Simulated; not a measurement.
# Magnetovolume behaviour of KEuS₂ (R-3m)

The reference geometry is a measured structure from COD; nothing is relaxed.

The runs share PBE, 10×10×10 k mesh, Fermi–Dirac smearing of 0.05 eV. PAW means the program on its default frozen-core files; LAPW is all-electron LAPW. Site moments are integrated in spheres about the atoms, whose radii differ between the methods.

The reference run was typed so:

```yaml
crystal:
  lattice:
    - [2.04905, 1.1830195691, 7.2737333333]
    - [-2.04905, 1.1830195691, 7.2737333333]
    - [0.0, -2.3660391382, 7.2737333333]
  atoms:
    - { symbol: K, position: [0.0, 0.0, 0.0] }
    - { symbol: Eu, position: [0.5, 0.5, 0.5], spin: 7.0 }
    - { symbol: S, position: [0.23536, 0.23536, 0.23536] }
    - { symbol: S, position: [0.76464, 0.76464, 0.76464] }
magnetization:
  spin_polarized: true
kpoints:
  mp_grid: { grid: [10, 10, 10] }
scf:
  occupations: { method: fermi_dirac, width: 0.05 }
hamiltonian:
  xc: pbe
  pseudopotentials: { kind: paw }
output:
  forces: true
  stress: true
  eigenvalues: true
  populations: true
```

Command: `dft run input.yaml --threads 2 --pin off --max-ram 6144MiB --backend cpu --events-out ev --progress --plain --runs-dir out`

The input for «volume scaled by 1.1» by LAPW differs from it in these lines, output keys apart:

```diff
-    - [2.04905, 1.1830195691, 7.2737333333]
-    - [-2.04905, 1.1830195691, 7.2737333333]
-    - [0.0, -2.3660391382, 7.2737333333]
+    - [2.1151935706, 1.2212075774, 7.5085302851]
+    - [-2.1151935706, 1.2212075774, 7.5085302851]
+    - [0.0, -2.4424151548, 7.5085302851]
-  pseudopotentials: { kind: paw }
+  pseudopotentials: { kind: all_electron, lapw: { basis_error: 0.001 } }
```

The cell shown is scaled evenly to other volumes, and every spin-polarised run starts from the same moments.

The search for lower states is left at its default.

Question: Over V/V₀ from 0.66 to 1.25, do the moments collapse, and if so where?

Answer: The moments survive down to the smallest volume, V/V₀ = 0.66 at 51 GPa, where the largest is 6.00 μB.
```tsv
V/V₀	Å³/atom	M PAW (μB/cell)	M LAPW (μB/cell)	largest site moment, PAW (μB)	P PAW (GPa)	P LAPW (GPa)	F − F(unpolarised), PAW (meV/atom)
0.66	17.46	6.00	–	6.00	50.8	–	-1377
0.74	19.57	6.00	–	6.09	30.3	–	-1453
0.8	21.16	6.00	–	6.15	19.9	–	-1494
0.86	22.75	6.00	–	6.20	12.4	–	–
0.92	24.33	6.00	6.00	6.24	7.0	7.0	-1551
0.96	25.39	6.00	6.00	6.27	4.2	4.3	–
1	26.45	6.00	6.00	6.30	2.0	2.0	-1576
1.04	27.51	6.00	–	6.33	0.1	–	-1587
1.1	29.09	6.00	6.00	6.37	-2.0	-1.9	-1603
1.25	33.06	6.00	–	6.45	-5.0	–	–
```

Question: Fit a third-order Birch–Murnaghan equation to the PAW pressures of the magnetic runs between 0.85 and 1.11 V₀. What are the zero-pressure volume and bulk modulus?

Answer: V = 27.60 Å³/atom (1.044 V₀), B = 42 GPa, B′ = 4.3, with a worst miss of 0.01 GPa. Cell shape and inner coordinates are held, so these aren't the relaxed crystal's values unless symmetry fixes them.

Without U a semilocal functional puts the f levels too near the Fermi level, which can change moments and the order of magnetic states; site and cell moments are spin moments. Under strong compression frozen cores are worth checking against an all-electron run. Spin–orbit coupling is left out although heavy atoms are present. With open f shells a run can end in a state that isn't the lowest. The magnetic state is the one that this cell and start allow. It needn't be the compound's measured order, which may need a larger cell or be absent. Left out because they may lie on a higher state: PAW, volume scaled by 0.86, no spin polarisation; PAW, volume scaled by 0.96, no spin polarisation; PAW, volume scaled by 1.25, no spin polarisation.

Run times: 21 timed runs behind this (inputs of 4 atoms) took 12 s to 3.3 min of wall time each (median 38 s), on 2 threads of Arm Neoverse V1. The hosts were shared, so the times are rough. The program was a development build.
